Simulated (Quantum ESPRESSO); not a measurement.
The system is MgBr2.

```
Br Mg
1.0
     3.81000    0.00000    0.00000
    -1.90500    3.29956    0.00000
     0.00000    0.00000    6.26000
Br Mg
2 1
Cartesian
  1.9050 1.0999 4.6950
  0.0000 2.1997 1.5650
  0.0000 0.0000 0.0000
```

Base run:

- Program: Quantum ESPRESSO 7.5
- Functional: LDA
- Potentials or basis: GBRV 1.5 LDA
- Cutoff: 612 eV
- Density cutoff: 4898 eV
- k mesh: 8 × 8 × 5
- Occupations: fermi-dirac, width 0.05 eV
- Spin: no spin polarisation

Its results: band gap on the k mesh 3.93 eV, direct; pressure -2.7 GPa; largest force 0.489 eV/Å.

Q: The run is repeated on the same cell with these changes: functional from LDA to PBEsol; potentials or basis from GBRV 1.5 LDA to GBRV 1.5 PBEsol. What comes out?

A: Band gap on the k mesh 4.12 eV, direct; pressure -1.0 GPa; largest force 0.401 eV/Å.

Caveats: the cell's inner coordinates are idealised or old, which leaves forces on the atoms; some levels on the path didn't converge (some runs); this functional lacks dispersion, which binds the layers, so the pressure and a relaxed spacing across them are unreliable (some runs).

Wall-clock times with 3 atoms in the input: LDA band structure, 66 s; PBEsol band structure, 1.9 min. They ran on 2 MPI ranks of AMD EPYC 7R43 (Zen 3). Each time covers all that its run computed. The hosts were shared with other jobs, which can slow a run.
